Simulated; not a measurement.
**Al3Cu2 under pressure**

All numbers below come from DFT PBE, scalar-relativistic, plane waves, PAW. Settings: 420 eV plane-wave cutoff, Γ-centred 12×12×8 mesh, Fermi-Dirac smearing of 0.15 eV. No spin polarisation. Phonons by linear response, acoustic sum rule imposed.

Relaxed structure:
```
Al Cu
1.0
     4.14492    0.00000    0.00000
    -2.07246    3.58961    0.00000
     0.00000    0.00000    5.04735
Al Cu
3 2
Direct
  0.00000 0.00000 0.00000
  0.33333 0.66667 0.35147
  0.66667 0.33333 0.64853
  0.33333 0.66667 0.84073
  0.66667 0.33333 0.15927
```

In a metal, frequencies and elastic constants depend on the k mesh and the smearing, soft modes and shear constants most.

Question: The cell is relaxed again at 2 and 6 GPa. How do volume, gap and optical modes at Γ (cm⁻¹, counted from the lowest optical one; a degenerate one stands once) change?

Answer:
|  | 0 GPa | 2 GPa | 6 GPa |
| --- | --- | --- | --- |
| V/V0 | 1.000 | 0.981 | 0.949 |
| gap (eV) | 0.00 | 0.00 | 0.00 |
| mode 1 | 116 | 123 | 134 |
| mode 3 | 146 | 151 | 162 |
| mode 4 | 173 | 178 | 188 |
| mode 5 | 191 | 198 | 211 |
| mode 7 | 258 | 268 | 285 |
| mode 9 | 305 | 317 | 338 |
| mode 11 | 308 | 319 | 339 |
| mode 12 | 339 | 351 | 372 |

Cost: 3 runs of about 29 core-minutes in all, on Arm Neoverse V1 (shared hosts).